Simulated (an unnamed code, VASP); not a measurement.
One calculation of O, two programs

```xyz
4
Lattice="2.6635 -0.0279 -0.0340 -1.3559 2.2536 0.0004 -0.0873 -0.0491 6.5524" Properties=species:S:1:pos:R:3 pbc="T T T"
O    -0.0053    1.4761    1.0422
O     1.2956    0.6600    4.3562
O    -0.0656    1.4388    2.2161
O     1.2870    0.6431    5.4299
```

Alike in both runs: task single point; functional r2SCAN; k mesh 6 × 6 × 2; no spin polarisation.

|  | VASP | unnamed code |
| --- | --- | --- |
| version | VASP 6.6.1 | unnamed code |
| potentials or method | VASP PAW PBE potentials, release 64 (O) | plane waves, PAW |
| plane-wave cutoff (eV) | 520 | 650 |
| occupations | methfessel-paxton of order 1, width 0.1 eV | cold |
| valence electrons in the cell | 24 | 24 |

```tsv
	VASP	unnamed code	unnamed code less VASP
rms of the force components (eV/Å)	8.254	6.255	-1.9994
```

Atom by atom the forces differ by 2.049 eV/Å (rms over components). The unnamed code warned: «stress_scf_threshold_loose».

Caveats: the k mesh is coarse (spacing up to 0.48 Å⁻¹), so the values aren't converged; the standard files for N, O and F lose accuracy on very short bonds; spin is off for a triplet molecule; the PAW data sets were made with another functional, which shifts forces and pressure a little (VASP).
